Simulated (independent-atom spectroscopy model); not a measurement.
## Data sheet for Zr₅Si₃ from an independent-atom model

Density 5.995 g/cm³ (from a cell in the Crystallography Open Database); formula mass 540 g/mol; mass fractions Zr 84.4 %, Si 15.6 %.

**Electron mean free paths.** Computed with TPP-2M (inelastic) and free-atom Dirac partial waves (elastic, transport); the effective attenuation length for overlayers is L = λ(1 − 0.738 ω) with albedo ω = λ/(λ + λ_tr). The TPP-2M gap parameter is set to 0, which shortens the paths if the solid is an insulator. Both formulas are extrapolated above 2 keV.

TPP-2M valence count per formula unit: 32; free-electron plasmon energy 17.2 eV.

```
energy (eV)  inelastic λ (nm)  elastic (nm)  transport (nm)  albedo  attenuation length (nm)
        100             0.520         0.204           0.766   0.405                    0.365
        158             0.626         0.271            1.01   0.382                    0.450
        170             0.649         0.284            1.06   0.380                    0.467
        700              1.61         0.647            3.67   0.304                     1.25
       1200              2.41         0.888            7.09   0.254                     1.96
       1400              2.72         0.974            8.64   0.239                     2.24
       8000              11.3          3.12             109   0.093                     10.5
      10000              13.6          3.65             154   0.081                     12.8
```

**Core-loss edges.** Simulated for a thin specimen: atoms × partial cross section (first Born approximation, Dirac-Hartree-Slater continuum), single scattering, no white lines or giant resonances. Listed are K, p, d and f edges from 35 to 3200 eV; where a pair is split by more than 0.35 of the window only the lower edge is given, and overlap of windows is ignored.

Conditions: 200 keV beam, collection semi-angle 20 mrad, window 200 eV.

| edge (eV) | assignment | relative intensity | cross section (b) |
| --- | --- | --- | --- |
| 99 | Si L2,3 | 93.1 | 118000 |
| 179 | Zr M4,5 | 100.0 | 76300 |
| 330 | Zr M2,3 | 10.8 | 8220 |
| 1839 | Si K | 0.14 | 174 |
| 2223 | Zr L3 | 0.30 | 229 |

**Electron-excited X-ray lines.** Calculated thin-foil intensities (RBEB ionisation, xraylib yields and rates) for an ideal detector. Only a fixed set of main lines is modelled (Kα, Kβ; from Sc Lℓ, Lη, Lα, Lβ1-4,6,15, Lγ1-3; from Gd Mα and Mβ, which are rough), and Siegbahn partners within 80 eV are merged at their weighted mean. Lines under 0.5 % are left out.

Conditions: 100 keV beam, spectrum up to 10 keV.

| energy (keV) | assignment | relative intensity |
| --- | --- | --- |
| 1.740 | Si Kα1,2 | 49.4 |
| 1.792 | Zr Lℓ | 3.9 |
| 1.836 | Si Kβ1,3 | 1.4 |
| 1.876 | Zr Lη | 1.4 |
| 2.042 | Zr Lα1,2 | 100.0 |
| 2.124 | Zr Lβ1 | 41.2 |
| 2.171 | Zr Lβ6 | 0.63 |
| 2.196 | Zr Lβ3,4 | 6.5 |
| 2.219 | Zr Lβ2,15 | 1.2 |
| 2.304 | Zr Lγ1 | 0.51 |
| 2.503 | Zr Lγ2,3 | 0.95 |

**Photoelectron survey.** Simulated survey. Each area is atoms × Dirac-Hartree-Slater cross section × dipole angular factor (unpolarised light) × TPP-2M mean free path, with flat transmission and tabulated elemental binding energies, so there are no chemical shifts. The TPP-2M gap parameter is set to 0, which shortens the paths if the solid is an insulator. At this photon energy non-dipole terms are ignored and TPP-2M is extrapolated. Listed are full shells bound by more than 14 eV, with kinetic energy above 150 eV and area above 1 % of the strongest (a doublet is listed only if both partners pass the cuts on binding and kinetic energy, and then whole if its stronger partner passes 1 %); Auger lines and the 2s levels of N, O and F are left out, and shallow levels are bands in real solids.

Conditions: photon energy 5414.7 eV, 54.7° between source and analyser.

Peaks as binding energy (eV) (assignment, relative intensity): 27.1 (Zr 4p3/2, 2.8), 28.5 (Zr 4p1/2, 1.5), 50.6 (Zr 4s, 2.8), 149.7 (Si 2s, 2.1), 178.8 (Zr 3d5/2, 4.1), 181.1 (Zr 3d3/2, 2.9), 329.8 (Zr 3p3/2, 20.1), 343.5 (Zr 3p1/2, 11.1), 430.3 (Zr 3s, 16.1), 1839.0 (Si 1s, 24.9), 2223.0 (Zr 2p3/2, 100.0), 2307.0 (Zr 2p1/2, 53.9), 2532.0 (Zr 2s, 56.5).
